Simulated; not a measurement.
# Mg3ZnO4: the cell at several levels of theory, part 3 of 3

Plane waves. Earlier steps stand in the parts before.

## Step 4: PBEsol: cell and atoms

Start: the result of step 2.

input.yaml

```yaml
crystal:
  lattice:
    - [4.2755113937, 0.0, 0.0]
    - [0.0, 4.2755113937, 0.0]
    - [0.0, 0.0, 4.2755113937]
  atoms:
    - { symbol: Mg, position: [0.0, 0.5, 0.5] }
    - { symbol: Mg, position: [0.5, 0.0, 0.5] }
    - { symbol: Mg, position: [0.5, 0.5, 0.0] }
    - { symbol: Zn, position: [0.0, 0.0, 0.0] }
    - { symbol: O, position: [0.5, 0.0, 0.0] }
    - { symbol: O, position: [0.5, 0.5, 0.5] }
    - { symbol: O, position: [0.0, 0.0, 0.5] }
    - { symbol: O, position: [0.0, 0.5, 0.0] }
kpoints:
  mp_grid: { grid: [6, 6, 6] }
hamiltonian:
  xc: pbesol
scf:
  occupations: { method: fermi_dirac, width: 0.02 }
relax:
  f_tol: 0.005
  cell: {}
output:
  write_density: true
  write_potential: true
  elf: true
  volumetric_format: npy
```

Command:

```bash
> dft run input.yaml --threads 4 --pin off --max-ram 6451MiB --backend cpu --events-out ev --progress --plain --runs-dir out
```

Output:

```text
Warning: RAYON_NUM_THREADS=4 ignored (pool sized by the plan → 4); use --threads N
Engine: dft, x86_64-unknown-linux-gnu
Pseudopotentials: kind: paw
Pseudopotential: Mg, paw, valence charge 10, recommended cutoff 420 eV (normal), Mg.paw
Pseudopotential: Zn, paw, valence charge 12, recommended cutoff 420 eV (normal), Zn.paw
Pseudopotential: O, paw, valence charge 6, recommended cutoff 420 eV (normal), O.paw
Functional definition: PBEsol
  exchange = pbesol_x
  correlation = pbesol_c
Crystal: 8 atoms, lattice volume = 78.156 Å³
Basis set: ecut = 420 eV, 1551 PW (Γ), exchange–correlation on 60×60×60 points (8 copies of the dense FFT grid, shifted against one another)
Bands: 41, of which v1, the nominal top of the filled ones, is band 33 counted from 1 (32 counted from 0)
Symmetry: 48 space group operations
Space group: Pm-3m (ITA 221), of the structure as read, at distance tolerance 4.3e-5 Å
k-points: 20 of 216
Non-local potential: Mg, projectors of the file, l = 0: 3, l = 1: 2, l = 2: 1
Non-local potential: Zn, projectors of the file, l = 0: 2, l = 1: 2, l = 2: 3, l = 3: 1
Non-local potential: O, projectors of the file, l = 0: 2, l = 1: 2, l = 2: 1
PAW form: soft (Blöchl's): semilocal exchange-correlation on the pseudo side does not see the compensation charge
PAW frozen core: Mg, regenerated for the run's functional, and the local potential with it (the file was generated under x = pbe(κ = 0.804, μ = 0.2195149727645171), c = pbe(β = 0.06672455060314922))
PAW frozen core: Zn, regenerated for the run's functional, and the local potential with it (the file was generated under x = pbe(κ = 0.804, μ = 0.2195149727645171), c = pbe(β = 0.06672455060314922))
PAW frozen core: O, regenerated for the run's functional, and the local potential with it (the file was generated under x = pbe(κ = 0.804, μ = 0.2195149727645171), c = pbe(β = 0.06672455060314922))
PAW one-centre angular grid: Mg, 110 points (default); XC on 64 Gauss nodes
PAW one-centre angular grid: Zn, 590 points (default); XC on 64 Gauss nodes
PAW one-centre angular grid: O, 110 points (default); XC on 64 Gauss nodes
Initial density: superposition of atomic densities (neutral atoms: chi_scale 0, normalization atom), corrected by the library's trained network
Initial wavefunctions: pseudopotential atomic-orbital guess
Functional: x = pbesol(κ = 0.804, μ = 0.12345679012345678), c = pbesol(β = 0.046)
SCF iter   1: F=—  HF=-11269.572090 eV  |F-HF|=—  |Δ(HF+E_count)|=         —  Δρ=1.50e-2  dr2=1.42e-1  ethr=1.77e-3  ⟨swp⟩=6.2  Hψ=3448  notcnv=0
preconditioner: auto → Resta (q_TF=auto, 2.652 Å⁻¹)  ε∞=4.4  [insulator: Δε(μ)=1.925 eV  Ē_g=14.658 eV  σ=0.020 eV  W_gap=1.00  n_scr=26 (ndim 8)  ℏωp=27.2 eV  f_vac=0.000  D(μ)=0.00/eV (n_scr^D=0)  ε∞_Penn≈4.4]
SCF iter   2: F=—  HF=-11269.535919 eV  |F-HF|=—  |Δ(HF+E_count)|=   3.62e-2  Δρ=5.13e-3  dr2=2.07e-2  ethr=2.15e-4  ⟨swp⟩=2.3  Hψ=1263  notcnv=0  defer=52
SCF iter   3: F=—  HF=-11269.530761 eV  |F-HF|=—  |Δ(HF+E_count)|=   5.16e-3  Δρ=1.23e-3  dr2=6.58e-4  ethr=3.13e-5  ⟨swp⟩=2.1  Hψ=1205  notcnv=0  defer=52
SCF iter   4: F=—  HF=-11269.530711 eV  |F-HF|=—  |Δ(HF+E_count)|=   5.07e-5  Δρ=6.19e-4  dr2=2.05e-4  ethr=9.98e-7  ⟨swp⟩=2.0  Hψ=1149  notcnv=0  defer=52
SCF iter   5: F=—  HF=-11269.530602 eV  |F-HF|=—  |Δ(HF+E_count)|=   1.08e-4  Δρ=8.75e-5  dr2=4.07e-6  ethr=3.11e-7  ⟨swp⟩=2.0  Hψ=1086  notcnv=0  defer=52
SCF iter   6: F=—  HF=-11269.529459 eV  |F-HF|=—  |Δ(HF+E_count)|=   1.14e-3  Δρ=3.76e-5  dr2=6.87e-7  ethr=6.16e-9  ⟨swp⟩=2.0  Hψ=1426  notcnv=0  defer=52
SCF iter   7: F=-11269.529459 eV  HF=-11269.529459 eV  |F-HF|=2.80e-8  |Δ(HF+E_count)|=   3.41e-7  Δρ=6.39e-6  dr2=3.98e-8  ethr=1.52e-10  ⟨swp⟩=6.4  Hψ=5078  notcnv=0
SCF 1 converged in 7 iterations: F = -11269.529459 eV  dr2 = 3.98e-8
relax step   1: F+E_penalty+E_count = -11269.52945907 eV  Δ(F+E_penalty+E_count) = +0.000e0 eV  max|allowed force component| = 3.157e-29 eV/Å  Δτ_max = 0.0000 Å  P = -5.076 GPa  Ω = 78.156 Å³  (7 SCF iters, dr2 threshold 1.00e-7 eV, accepted)
Crystal: 8 atoms, lattice volume = 76.919 Å³
Basis set: ecut = 420 eV, 1503 PW (Γ), exchange–correlation on 60×60×60 points (8 copies of the dense FFT grid, shifted against one another)
Initial density: handed on by an earlier stage of this run
Initial wavefunctions: those handed on with the density
iter 1 solved again at ethr=2.15e-6 eV; its pass at ethr=3.10e-3 eV (dr2=1.42e-3 eV) is discarded
SCF iter   1: F=—  HF=-11269.566247 eV  |F-HF|=—  |Δ(HF+E_count)|=         —  Δρ=1.57e-3  dr2=1.47e-3  ethr=2.15e-6  ⟨swp⟩=1.8  Hψ=3502  notcnv=0
preconditioner: auto → Resta (q_TF=auto, 2.660 Å⁻¹)  ε∞=4.4  [insulator: Δε(μ)=2.142 eV  Ē_g=14.872 eV  σ=0.020 eV  W_gap=1.00  n_scr=26 (ndim 8)  ℏωp=27.4 eV  f_vac=0.000  D(μ)=0.00/eV (n_scr^D=0)  ε∞_Penn≈4.4]
SCF iter   2: F=—  HF=-11269.565890 eV  |F-HF|=—  |Δ(HF+E_count)|=   3.57e-4  Δρ=6.38e-4  dr2=3.05e-4  ethr=2.15e-6  ⟨swp⟩=2.1  Hψ=1140  notcnv=0
SCF iter   3: F=—  HF=-11269.564774 eV  |F-HF|=—  |Δ(HF+E_count)|=   1.12e-3  Δρ=3.07e-4  dr2=5.40e-5  ethr=4.62e-7  ⟨swp⟩=2.0  Hψ=1160  notcnv=0
SCF iter   4: F=—  HF=-11269.564756 eV  |F-HF|=—  |Δ(HF+E_count)|=   1.82e-5  Δρ=1.20e-4  dr2=1.27e-5  ethr=8.18e-8  ⟨swp⟩=2.0  Hψ=1133  notcnv=0
iter 5 did not close the SCF: its close was put off for the readings that it lacked (scf_convergence_deferred on its scf_iter line)
SCF iter   5: F=-11269.564753 eV  HF=-11269.564754 eV  |F-HF|=5.04e-7  |Δ(HF+E_count)|=   1.90e-6  Δρ=2.08e-5  dr2=7.03e-7  ethr=1.93e-8  ⟨swp⟩=2.1  Hψ=1154  notcnv=0
SCF iter   6: F=-11269.564754 eV  HF=-11269.564754 eV  |F-HF|=4.97e-8  |Δ(HF+E_count)|=   2.50e-7  Δρ=9.13e-6  dr2=7.44e-8  ethr=1.06e-9  ⟨swp⟩=6.0  Hψ=5397  notcnv=0
SCF 2 converged in 6 iterations: F = -11269.564754 eV  dr2 = 7.44e-8
relax step   2: F+E_penalty+E_count = -11269.56475351 eV  Δ(F+E_penalty+E_count) = -3.529e-2 eV  max|allowed force component| = 2.597e-29 eV/Å  Δτ_max = 0.0000 Å  P = -2.597 GPa  Ω = 76.919 Å³  energy of the carried Pulay correction = +5.536e-3 eV  (6 SCF iters, dr2 threshold 8.00e-7 eV, accepted)
Crystal: 8 atoms, lattice volume = 75.663 Å³
Basis set: ecut = 420 eV, 1419 PW (Γ), exchange–correlation on 60×60×60 points (8 copies of the dense FFT grid, shifted against one another)
iter 1 solved again at ethr=2.38e-6 eV; its pass at ethr=3.10e-3 eV (dr2=1.57e-3 eV) is discarded
SCF iter   1: F=—  HF=-11269.581768 eV  |F-HF|=—  |Δ(HF+E_count)|=         —  Δρ=1.67e-3  dr2=1.64e-3  ethr=2.38e-6  ⟨swp⟩=1.9  Hψ=3506  notcnv=0
preconditioner: auto → Resta (q_TF=auto, 2.667 Å⁻¹)  ε∞=4.4  [insulator: Δε(μ)=2.231 eV  Ē_g=15.024 eV  σ=0.020 eV  W_gap=1.00  n_scr=26 (ndim 8)  ℏωp=27.7 eV  f_vac=0.000  D(μ)=0.00/eV (n_scr^D=0)  ε∞_Penn≈4.4]
SCF iter   2: F=—  HF=-11269.581319 eV  |F-HF|=—  |Δ(HF+E_count)|=   4.49e-4  Δρ=4.87e-4  dr2=1.52e-4  ethr=2.38e-6  ⟨swp⟩=2.0  Hψ=1344  notcnv=0
SCF iter   3: F=—  HF=-11269.580304 eV  |F-HF|=—  |Δ(HF+E_count)|=   1.01e-3  Δρ=2.84e-4  dr2=5.71e-5  ethr=2.31e-7  ⟨swp⟩=3.0  Hψ=1557  notcnv=0
SCF iter   4: F=—  HF=-11269.580306 eV  |F-HF|=—  |Δ(HF+E_count)|=   1.31e-6  Δρ=1.44e-4  dr2=1.16e-5  ethr=8.66e-8  ⟨swp⟩=2.0  Hψ=1148  notcnv=0
SCF iter   5: F=-11269.580301 eV  HF=-11269.580301 eV  |F-HF|=4.13e-7  |Δ(HF+E_count)|=   4.38e-6  Δρ=2.98e-5  dr2=7.66e-7  ethr=1.21e-9  ⟨swp⟩=7.0  Hψ=5325  notcnv=0
SCF 3 converged in 5 iterations: F = -11269.580301 eV  dr2 = 7.66e-7
relax step   3: F+E_penalty+E_count = -11269.58030079 eV  Δ(F+E_penalty+E_count) = -1.555e-2 eV  max|allowed force component| = 2.679e-29 eV/Å  Δτ_max = 0.0000 Å  P = +0.124 GPa  Ω = 75.663 Å³  energy of the carried Pulay correction = +1.124e-2 eV  (5 SCF iters, dr2 threshold 8.00e-7 eV, accepted)
Crystal: 8 atoms, lattice volume = 75.719 Å³
iter 1 solved again at ethr=7.13e-9 eV; its pass at ethr=3.10e-3 eV (dr2=4.71e-6 eV) is discarded
SCF iter   1: F=—  HF=-11269.581070 eV  |F-HF|=—  |Δ(HF+E_count)|=         —  Δρ=8.76e-5  dr2=3.60e-6  ethr=7.13e-9  ⟨swp⟩=2.1  Hψ=3424  notcnv=0
preconditioner: auto → Resta (q_TF=auto, 2.667 Å⁻¹)  ε∞=4.4  [insulator: Δε(μ)=2.214 eV  Ē_g=15.011 eV  σ=0.020 eV  W_gap=1.00  n_scr=26 (ndim 8)  ℏωp=27.7 eV  f_vac=0.000  D(μ)=0.00/eV (n_scr^D=0)  ε∞_Penn≈4.4]
SCF iter   2: F=—  HF=-11269.580065 eV  |F-HF|=—  |Δ(HF+E_count)|=   1.01e-3  Δρ=2.55e-5  dr2=2.49e-7  ethr=5.46e-9  ⟨swp⟩=2.0  Hψ=1480  notcnv=0
SCF iter   3: F=—  HF=-11269.580065 eV  |F-HF|=—  |Δ(HF+E_count)|=   4.17e-8  Δρ=1.12e-5  dr2=5.13e-8  ethr=5.79e-11  ⟨swp⟩=7.6  Hψ=4721  notcnv=0
SCF iter   4: F=-11269.580065 eV  HF=-11269.580065 eV  |F-HF|=2.21e-9  |Δ(HF+E_count)|=   9.68e-9  Δρ=2.88e-6  dr2=5.64e-9  ethr=5.79e-11  ⟨swp⟩=6.9  Hψ=4425  notcnv=0
SCF 4 converged in 4 iterations: F = -11269.580065 eV  dr2 = 5.64e-9
relax step   4: F+E_penalty+E_count = -11269.58006452 eV  Δ(F+E_penalty+E_count) = +2.363e-4 eV  max|allowed force component| = 7.856e-30 eV/Å  Δτ_max = 0.0000 Å  P = -0.004 GPa  Ω = 75.719 Å³  energy of the carried Pulay correction = +1.099e-2 eV  (4 SCF iters, dr2 threshold 3.82e-8 eV, accepted)
Initial wavefunctions: pseudopotential atomic-orbital guess (no wavefunctions were taken with the density)
iter 1 solved again at ethr=5.25e-8 eV; its pass at ethr=3.10e-3 eV (dr2=3.47e-5 eV) is discarded
SCF iter   1: F=—  HF=-11269.571438 eV  |F-HF|=—  |Δ(HF+E_count)|=         —  Δρ=2.76e-4  dr2=8.57e-6  ethr=5.25e-8  ⟨swp⟩=3.2  Hψ=5791  notcnv=0
preconditioner: auto → Resta (q_TF=auto, 2.667 Å⁻¹)  ε∞=4.4  [insulator: Δε(μ)=2.215 eV  Ē_g=15.011 eV  σ=0.020 eV  W_gap=1.00  n_scr=26 (ndim 8)  ℏωp=27.7 eV  f_vac=0.000  D(μ)=0.00/eV (n_scr^D=0)  ε∞_Penn≈4.4]
SCF iter   2: F=—  HF=-11269.570422 eV  |F-HF|=—  |Δ(HF+E_count)|=   1.02e-3  Δρ=1.45e-4  dr2=3.57e-6  ethr=1.30e-8  ⟨swp⟩=2.0  Hψ=1480  notcnv=0
SCF iter   3: F=—  HF=-11269.570425 eV  |F-HF|=—  |Δ(HF+E_count)|=   2.60e-6  Δρ=5.32e-5  dr2=2.77e-7  ethr=5.41e-9  ⟨swp⟩=2.0  Hψ=1129  notcnv=0
SCF iter   4: F=—  HF=-11269.570425 eV  |F-HF|=—  |Δ(HF+E_count)|=   2.73e-7  Δρ=1.14e-5  dr2=5.59e-8  ethr=4.20e-10  ⟨swp⟩=2.0  Hψ=1240  notcnv=0
SCF iter   5: F=—  HF=-11269.570425 eV  |F-HF|=—  |Δ(HF+E_count)|=   2.96e-8  Δρ=1.92e-6  dr2=9.27e-10  ethr=8.47e-11  ⟨swp⟩=2.0  Hψ=1165  notcnv=0
SCF iter   6: F=—  HF=-11269.570425 eV  |F-HF|=—  |Δ(HF+E_count)|=   3.77e-9  Δρ=8.78e-7  dr2=1.87e-10  ethr=1.41e-12  ⟨swp⟩=2.0  Hψ=1491  notcnv=0
SCF iter   7: F=—  HF=-11269.570425 eV  |F-HF|=—  |Δ(HF+E_count)|=  8.37e-11  Δρ=4.27e-7  dr2=1.09e-10  ethr=1.00e-12  ⟨swp⟩=5.8  Hψ=3802  notcnv=0
SCF iter   8: F=-11269.570425 eV  HF=-11269.570425 eV  |F-HF|=5.46e-12  |Δ(HF+E_count)|=  3.09e-11  Δρ=1.07e-7  dr2=5.93e-12  ethr=1.00e-12  ⟨swp⟩=5.5  Hψ=3318  notcnv=0
SCF 5 converged in 8 iterations: F = -11269.570425 eV  dr2 = 5.93e-12
relax step   5: F+E_penalty+E_count = -11269.57042488 eV  Δ(F+E_penalty+E_count) = +9.640e-3 eV  max|allowed force component| = 1.160e-29 eV/Å  Δτ_max = 0.0000 Å  P = -0.226 GPa  Ω = 75.719 Å³  stress off target by 2.26e-1 GPa  SCF on the basis re-selected at this cell (its energy is not comparable with the rows above)  (8 SCF iters)
basis re-selected at this cell: Δ(F+E_penalty+E_count) = +9.640e-3 eV, ΔP = -0.222 GPa vs the last step (what re-selecting the basis moved, of the pressure what is left beyond the Pulay correction that the steps carried, after the strain that the cell walked since its last selection, with what the two solves' SCF thresholds leave and, on support functions, any second-order correction that the steps lacked; it is no measure of the basis error at this ecutwfc). This SCF's stress stands 2.26e-1 GPa from its target on what of the cell is left free (relax.cell.stress_tol is 5.00e-2 GPa) and its largest allowed force component is 1.16e-29 eV/Å (relax.f_tol is 5.00e-3 eV/Å): not within both, so this SCF does not close the relaxation
Crystal: 8 atoms, lattice volume = 75.620 Å³
iter 1 solved again at ethr=2.00e-8 eV; its pass at ethr=3.10e-3 eV (dr2=1.32e-5 eV) is discarded
SCF iter   1: F=—  HF=-11269.571965 eV  |F-HF|=—  |Δ(HF+E_count)|=         —  Δρ=1.39e-4  dr2=1.13e-5  ethr=2.00e-8  ⟨swp⟩=2.0  Hψ=3432  notcnv=0
preconditioner: auto → Resta (q_TF=auto, 2.667 Å⁻¹)  ε∞=4.4  [insulator: Δε(μ)=2.223 eV  Ē_g=15.024 eV  σ=0.020 eV  W_gap=1.00  n_scr=26 (ndim 8)  ℏωp=27.7 eV  f_vac=0.000  D(μ)=0.00/eV (n_scr^D=0)  ε∞_Penn≈4.4]
SCF iter   2: F=—  HF=-11269.570949 eV  |F-HF|=—  |Δ(HF+E_count)|=   1.02e-3  Δρ=3.92e-5  dr2=9.21e-7  ethr=1.72e-8  ⟨swp⟩=2.0  Hψ=1480  notcnv=0
SCF iter   3: F=—  HF=-11269.570949 eV  |F-HF|=—  |Δ(HF+E_count)|=   3.27e-8  Δρ=2.34e-5  dr2=3.65e-7  ethr=1.93e-10  ⟨swp⟩=7.8  Hψ=5148  notcnv=0
SCF iter   4: F=-11269.570949 eV  HF=-11269.570949 eV  |F-HF|=1.08e-7  |Δ(HF+E_count)|=   2.37e-8  Δρ=1.21e-5  dr2=8.21e-8  ethr=1.93e-10  ⟨swp⟩=6.1  Hψ=4903  notcnv=0
SCF 6 converged in 4 iterations: F = -11269.570949 eV  dr2 = 8.21e-8
relax step   6: F+E_penalty+E_count = -11269.57094873 eV  Δ(F+E_penalty+E_count) = -5.238e-4 eV  max|allowed force component| = 8.086e-29 eV/Å  Δτ_max = 0.0000 Å  P = -0.004 GPa  Ω = 75.620 Å³  energy of the carried Pulay correction = +4.526e-4 eV  (4 SCF iters, dr2 threshold 1.27e-7 eV, accepted)
iter 1 solved again at ethr=4.67e-8 eV; its pass at ethr=3.10e-3 eV (dr2=3.08e-5 eV) is discarded
SCF iter   1: F=—  HF=-11269.571688 eV  |F-HF|=—  |Δ(HF+E_count)|=         —  Δρ=1.87e-5  dr2=1.22e-7  ethr=4.67e-8  ⟨swp⟩=3.0  Hψ=5780  notcnv=0
preconditioner: auto → Resta (q_TF=auto, 2.667 Å⁻¹)  ε∞=4.4  [insulator: Δε(μ)=2.222 eV  Ē_g=15.023 eV  σ=0.020 eV  W_gap=1.00  n_scr=26 (ndim 8)  ℏωp=27.7 eV  f_vac=0.000  D(μ)=0.00/eV (n_scr^D=0)  ε∞_Penn≈4.4]
SCF iter   2: F=—  HF=-11269.570677 eV  |F-HF|=—  |Δ(HF+E_count)|=   1.01e-3  Δρ=8.02e-6  dr2=1.70e-8  ethr=1.84e-10  ⟨swp⟩=3.0  Hψ=2013  notcnv=0
SCF iter   3: F=—  HF=-11269.570677 eV  |F-HF|=—  |Δ(HF+E_count)|=   1.11e-9  Δρ=5.26e-6  dr2=9.75e-9  ethr=2.58e-11  ⟨swp⟩=3.0  Hψ=1471  notcnv=0
SCF iter   4: F=—  HF=-11269.570677 eV  |F-HF|=—  |Δ(HF+E_count)|=   4.25e-9  Δρ=3.17e-6  dr2=2.68e-9  ethr=1.48e-11  ⟨swp⟩=2.0  Hψ=1480  notcnv=0
SCF iter   5: F=—  HF=-11269.570677 eV  |F-HF|=—  |Δ(HF+E_count)|=  9.93e-10  Δρ=1.12e-6  dr2=4.11e-10  ethr=4.06e-12  ⟨swp⟩=2.0  Hψ=1446  notcnv=0
SCF iter   6: F=-11269.570677 eV  HF=-11269.570677 eV  |F-HF|=7.28e-12  |Δ(HF+E_count)|=  3.27e-11  Δρ=3.29e-7  dr2=2.96e-11  ethr=1.00e-12  ⟨swp⟩=4.5  Hψ=4089  notcnv=0
SCF 7 converged in 6 iterations: F = -11269.570677 eV  dr2 = 2.96e-11
relax step   7: F+E_penalty+E_count = -11269.57067737 eV  Δ(F+E_penalty+E_count) = +2.714e-4 eV  max|allowed force component| = 6.271e-29 eV/Å  Δτ_max = 0.0000 Å  P = -0.010 GPa  Ω = 75.620 Å³  stress off target by 1.00e-2 GPa  SCF on the basis re-selected at this cell (its energy is not comparable with the rows above)  (6 SCF iters)
basis re-selected at this cell: Δ(F+E_penalty+E_count) = +2.714e-4 eV, ΔP = -0.006 GPa vs the last step (what re-selecting the basis moved, of the pressure what is left beyond the Pulay correction that the steps carried, after the strain that the cell walked since its last selection, with what the two solves' SCF thresholds leave and, on support functions, any second-order correction that the steps lacked; it is no measure of the basis error at this ecutwfc). This SCF's stress stands 1.00e-2 GPa from its target on what of the cell is left free (relax.cell.stress_tol is 5.00e-2 GPa) and its largest allowed force component is 6.27e-29 eV/Å (relax.f_tol is 5.00e-3 eV/Å): within both
SCF converged after 6 iterations
Free energy (F): -11269.570677 eV
Harris-Foulkes:  -11269.570677 eV  (|F-HF|=7.28e-12)
Internal energy: -11269.570677 eV  (E = F + TS)
E sigma→0 (E₀):  -11269.570677 eV
Fermi energy:    10.460381 eV
--- Per-component energies (eV) ---
  E_band       = -799.343649
  E_kinetic    = 1071.033405
  E_local      = -6525.284011  (includes V_loc(G=0)·N_el)
  E_nonlocal   = 1101.908397
  E_hartree    = 2362.930300
  E_xc         = -519.594636
  E_vxc        = -546.985045  (∫ρ·V_xc dr)
  E_paw        = -3248.480355  (= ΣΔE_a)
  E_vpaw       = -625.886227  (= ΣTr[D̂ρ^β])
  E_aug_tail   = 0.009526  (compensation charges beyond the density's cutoff)
  E_ewald      = -5513.208396
  E_core_change = 1.115093  (= ΣΔE_core)
  E_smearing   = -0.000000  (= −TS)
  E_closure    = 0.000000  (closes the sum)
  Σ components = -11269.570677   (vs F -11269.570677, Δ=0.00e0)
--- Forces (eV/Å), atoms counted from 1 ---
  atom   1  Mg    -0.00000000    -0.00000000    -0.00000000
  atom   2  Mg    -0.00000000     0.00000000    -0.00000000
  atom   3  Mg    -0.00000000     0.00000000     0.00000000
  atom   4  Zn    -0.00000000     0.00000000    -0.00000000
  atom   5  O      0.00000000    -0.00000000     0.00000000
  atom   6  O      0.00000000     0.00000000     0.00000000
  atom   7  O     -0.00000000    -0.00000000    -0.00000000
  atom   8  O      0.00000000    -0.00000000     0.00000000
  max |Σ_I F_I| component: 6.21e-29 eV/Å
--- Stress (GPa, compression-positive) ---
       -0.010043      -0.000000       0.000000
       -0.000000      -0.010043      -0.000000
        0.000000      -0.000000      -0.010043
  P = ⅓ Tr σ = -0.0100 GPa (-0.100 kbar)
--- Band table (eV; the first three rows and the last of 20) ---
  k-point 0: bands = ["-63.6218", "-63.6134", "-63.6134", "-30.5999", "-30.5999", "-30.5999", "-30.5686", "-30.5686", "-30.5686", "-30.5488", "-30.5488", "-30.5488", "-9.0448", "-7.5217", "-7.5217", "-7.3706", "3.9730", "3.9730", "3.9730", "4.4255", "4.4255", "4.4255", "4.8772", "4.8772", "6.6907", "6.6907", "6.6907", "6.8653", "6.8653", "6.8653", "8.1726", "8.1726", "8.1726", "11.5428", "15.2907", "17.9384", "17.9384", "17.9384", "18.0615", "18.0615", "20.8057"]
  k-point 1: bands = ["-63.6213", "-63.6139", "-63.6134", "-30.5979", "-30.5979", "-30.5970", "-30.5691", "-30.5691", "-30.5691", "-30.5527", "-30.5501", "-30.5501", "-8.9417", "-7.5976", "-7.5063", "-7.3753", "3.7789", "3.9839", "3.9839", "4.4269", "4.4976", "4.4976", "4.8775", "4.9223", "6.5477", "6.5477", "6.7554", "6.7717", "6.9114", "6.9114", "7.6545", "8.0828", "8.0828", "12.2764", "15.6845", "18.1298", "18.1352", "18.2389", "18.2389", "18.4706", "20.7005"]
  k-point 2: bands = ["-63.6200", "-63.6152", "-63.6134", "-30.5933", "-30.5933", "-30.5889", "-30.5709", "-30.5709", "-30.5701", "-30.5631", "-30.5529", "-30.5529", "-8.6595", "-7.8638", "-7.4751", "-7.3463", "3.4177", "3.9839", "3.9839", "4.4298", "4.7360", "4.7360", "4.8781", "5.1666", "6.1208", "6.1208", "6.5453", "6.6247", "6.9917", "7.1296", "7.1296", "7.8593", "7.8593", "13.7647", "16.3220", "18.1770", "18.7008", "18.9174", "18.9174", "19.4794", "20.4117"]
  k-point 19: bands = ["-63.6162", "-63.6162", "-63.6162", "-30.6250", "-30.5998", "-30.5998", "-30.5998", "-30.5488", "-30.5488", "-30.5488", "-30.5487", "-30.5487", "-7.7146", "-7.7146", "-7.7146", "-7.5263", "2.4012", "2.9837", "2.9837", "2.9837", "3.4438", "3.4438", "5.2069", "5.2069", "5.2069", "7.5577", "7.5577", "7.5577", "7.8029", "7.8029", "7.8029", "9.3212", "9.3212", "15.4339", "15.4339", "15.4339", "15.9793", "18.6894", "20.7662", "20.7662", "20.7662"]
--- Relaxed structure (5 steps of the walk, 5 accepted, 2 SCFs on fresh bases) ---
  F+E_penalty+E_count = -11269.57067737 eV   max|allowed force component| = 6.271e-29 eV/Å   (the final SCF, on the basis selected at the relaxed cell)
  cell:  # Å, volume = 75.6200 Å³
    - [4.228751978654855, -7.222237291452133e-35, -3.169759700137326e-34]
    - [-7.222237291452133e-35, 4.228751978654855, 0.0]
    - [3.25000678115346e-34, 0.0, 4.228751978654855]
  atoms:
    - { symbol: Mg, position: [-6.598477204830216e-38, 0.5000000000000001, 0.5000000000000001] }
    - { symbol: Mg, position: [0.5000000000000001, 5.407085476487755e-38, 0.5000000000000001] }
    - { symbol: Mg, position: [0.5000000000000001, 0.5000000000000001, -8.614678558043609e-38] }
    - { symbol: Zn, position: [-3.0059729435315292e-37, 2.007036812719027e-37, 8.981260624011628e-38] }
    - { symbol: O, position: [0.5000000000000001, 1.1272398536760185e-37, 3.1159475634404593e-38] }
    - { symbol: O, position: [0.5000000000000001, 0.5000000000000001, 0.5000000000000001] }
    - { symbol: O, position: [-2.4194416376258883e-37, 2.007036812921737e-37, 0.5000000000000001] }
    - { symbol: O, position: [-1.832910331513304e-37, 0.5000000000000001, 3.115947563355092e-38] }
```

Wall time 28 s (4 threads of Intel Xeon at 2.50GHz (Skylake/Cascade Lake), shared host); peak memory 0.46 GiB.

The steps:

| step | energy change (meV/atom) | largest force (eV/Å) | pressure (GPa) | volume (Å³/atom) |
| --- | --- | --- | --- | --- |
| 1 | 0.0 | 0.0000 | -5.08 | 9.770 |
| 2 | -4.4 | 0.0000 | -2.60 | 9.615 |
| 3 | -6.4 | 0.0000 | 0.12 | 9.458 |
| 4 | -6.3 | 0.0000 | 0.00 | 9.465 |
| 5 | -5.1 | 0.0000 | -0.23 | 9.465 |
| 6 | -5.2 | 0.0000 | 0.00 | 9.452 |
| 7 | -5.2 | 0.0000 | -0.01 | 9.452 |

Step 5 solves the same cell on a plane-wave basis chosen anew, so the energy can jump there without a move.

The table lists every geometry solved, with passes on a fresh basis, whose energies don't compare exactly with the rows above.

```
                       before  after   change
                a (Å)   4.276  4.229  -1.09 %
     volume (Å³/atom)   9.770  9.452  -3.25 %
shortest distance (Å)   2.138  2.114  -1.09 %
          space group   Pm-3m  Pm-3m     same
```

## Step 5: All levels compared

The summary covers parts 1 to 3.

| level | a (Å) | volume (Å³/atom) | space group | SCF geometries |
| --- | --- | --- | --- | --- |
| PBE | 4.276 | 9.770 | Pm-3m | 4 |
| r2SCAN | 4.223 | 9.411 | Pm-3m | 5 |
| PBEsol | 4.229 | 9.452 | Pm-3m | 7 |

The first relaxation changed the volume by -0.3 % from the start. r2SCAN gives the smallest cell and PBE the largest; they differ by 3.8 % in volume, a mean of 1.3 % in length.
